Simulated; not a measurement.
**Does relaxation matter for the field gradients of HgF2 with an Hg vacancy?**

Start: a supercell of HgF2 (fluorite type, Fm-3m) built from a structure deposited in the COD, with all atoms left at the host's positions.

```yaml
crystal:
  lattice:
    - [0.00000, 5.54000, 5.54000]
    - [5.54000, 0.00000, 5.54000]
    - [5.54000, 5.54000, 0.00000]
  atoms:
    - { symbol: Hg, position: [0.00000, 0.00000, 0.50000] }
    - { symbol: Hg, position: [0.00000, 0.50000, 0.00000] }
    - { symbol: Hg, position: [0.00000, 0.50000, 0.50000] }
    - { symbol: Hg, position: [0.50000, 0.00000, 0.00000] }
    - { symbol: Hg, position: [0.50000, 0.00000, 0.50000] }
    - { symbol: Hg, position: [0.50000, 0.50000, 0.00000] }
    - { symbol: Hg, position: [0.50000, 0.50000, 0.50000] }
    - { symbol: F, position: [0.12500, 0.12500, 0.12500] }
    - { symbol: F, position: [0.12500, 0.12500, 0.62500] }
    - { symbol: F, position: [0.12500, 0.62500, 0.12500] }
    - { symbol: F, position: [0.12500, 0.62500, 0.62500] }
    - { symbol: F, position: [0.62500, 0.12500, 0.12500] }
    - { symbol: F, position: [0.62500, 0.12500, 0.62500] }
    - { symbol: F, position: [0.62500, 0.62500, 0.12500] }
    - { symbol: F, position: [0.62500, 0.62500, 0.62500] }
    - { symbol: F, position: [0.37500, 0.37500, 0.37500] }
    - { symbol: F, position: [0.37500, 0.37500, 0.87500] }
    - { symbol: F, position: [0.37500, 0.87500, 0.37500] }
    - { symbol: F, position: [0.37500, 0.87500, 0.87500] }
    - { symbol: F, position: [0.87500, 0.37500, 0.37500] }
    - { symbol: F, position: [0.87500, 0.37500, 0.87500] }
    - { symbol: F, position: [0.87500, 0.87500, 0.37500] }
    - { symbol: F, position: [0.87500, 0.87500, 0.87500] }
```

Atom numbers follow the list; atoms alike are taken as one site, whose name carries the number of the first.

The numbers come from a DFT calculation (PBE, plane waves and PAW, scalar-relativistic, collinear spin, 420 eV cutoff, Γ-centred 3×3×3 k-points, Fermi–Dirac smearing 0.01 eV). Start moments as typed (μB): 0 0 0 0 0 0 0 0.5 0.5 0.5 0 0.5 0 0 0 0 0 0 0.5 0 0.5 0.5 0.5 by atom.

The largest force at the start is 0.46 eV/Å. Relaxing the ions at fixed cell moves them by 0.188 Å at most (atom 19, F) and 0.115 Å rms.

```
site  atom  moved (Å)  first shell before    first shell after  V_zz before (10²¹ V/m²)  η before
 Hg1     1      0.000       8 F at 2.40 Å   8 F at 2.34–2.42 Å                    -5.05      0.29
  F8     8      0.188      3 Hg at 2.40 Å       3 Hg at 2.34 Å                   -10.29      0.00
 F11    11      0.052      4 Hg at 2.40 Å  4 Hg at 2.35–2.42 Å                    -0.28      0.00
```

(1) What are V_zz and η after the relaxation?

## Answers

(1) 

```csv
site,atom,V_zz after,η after,change of V_zz
Hg1,1,-4.40,0.90,+0.65
F8,8,-11.73,0.00,-1.44
F11,11,1.89,0.00,+2.17
```

The largest change of V_zz is on F11, from -0.28 to 1.89. In per cent, |V_zz| changes by -13 on Hg, +14 on F (all sites that start above 2). Where |V_zz| stays above 0.1, η moves most on Hg1, from 0.29 to 0.90. V_zz changes sign on F11 (same axis). Sites without a gradient aren't listed.

The defect repeats with the cell of 23 atoms, so it feels its images: sites between two images don't show the values beside a lone defect, and zeros or small values of η there can come from the images' arrangement. The defect cell has no gap above 0.1 eV on its mesh, so the values can hang on the smearing and the k-mesh. Spin–orbit coupling is left out, which by the program's warning shifts gradients at and beside heavy atoms such as Hg by some per cent, and by up to a factor of two.
Before: The neighbours have not yet relaxed around the defect (largest force 0.46 eV/Å), so a real crystal will differ.
After: The relaxation keeps the symmetry of the vacancy's site, so distortions that break it, Jahn–Teller ones too, aren't explored.

Cost: of two timed runs behind this (inputs of 23 atoms), the shorter needed 68 s of wall time and the longer 2.9 min, on one thread of Arm Neoverse V1. Launch command: `dft run input.yaml --threads 1 --pin off --max-ram 3072MiB --backend cpu --events-out ev --progress --plain --runs-dir out`. The machines were shared with other jobs. The program was a development build.
